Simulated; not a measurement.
The system is SrCo2P2.

```
CELL_PARAMETERS angstrom
-1.89700 1.89700 5.80500
1.89700 -1.89700 5.80500
1.89700 1.89700 -5.80500
ATOMIC_POSITIONS crystal
Sr 0.00000 0.00000 0.00000
Co 0.25000 0.75000 0.50000
Co 0.75000 0.25000 0.50000
P 0.64750 0.64750 0.00000
P 0.35250 0.35250 0.00000
```

Alike in all runs: program unnamed; functional PBE; potentials or basis built-in PAW; cutoff 420 eV (not typed: the program's choice for these potentials); k mesh 10 × 10 × 10; occupations fermi-dirac, width 0.05 eV.

The same cell was started in several ways:

```csv
start,free energy over the lowest (meV/atom),net moment (μB),site or absolute moments (μB),gap
"collinear spin, antiferromagnetic start of up to 2 μB",0.0,0.68,Sr +0.00; Co +0.34; P -0.00,none (metal or under the smearing width)
"collinear spin, ferrimagnetic start of up to 2 μB",0.0,0.68,Sr +0.00; Co +0.34; P -0.00,none (metal or under the smearing width)
no spin polarisation,4.1,-,-,none (metal or under the smearing width)
"collinear spin, ferromagnetic start of up to 2 μB",0.0,0.68,Sr +0.00; Co +0.34; P -0.00,none (metal or under the smearing width)
"collinear spin, random start of up to 2.31 μB",0.0,0.68,Sr +0.00; Co +0.34; P -0.00,none (metal or under the smearing width)
```

Allowing spin polarisation gains 4 meV/atom. A still lower state may exist.

Caveats: the starting moments weren't kept (some runs).

Timing: 5 timed runs behind this (PBE single point; inputs of 5 atoms) took 8.9 to 67 s of wall time each (median 53 s), on 2 threads of Arm Neoverse V2. Launch command: `dft run input.yaml --threads 2 --pin off --max-ram 5632MiB --backend cpu --events-out ev --progress --plain --runs-dir out`. The hosts were shared with other jobs. The program was a development build.
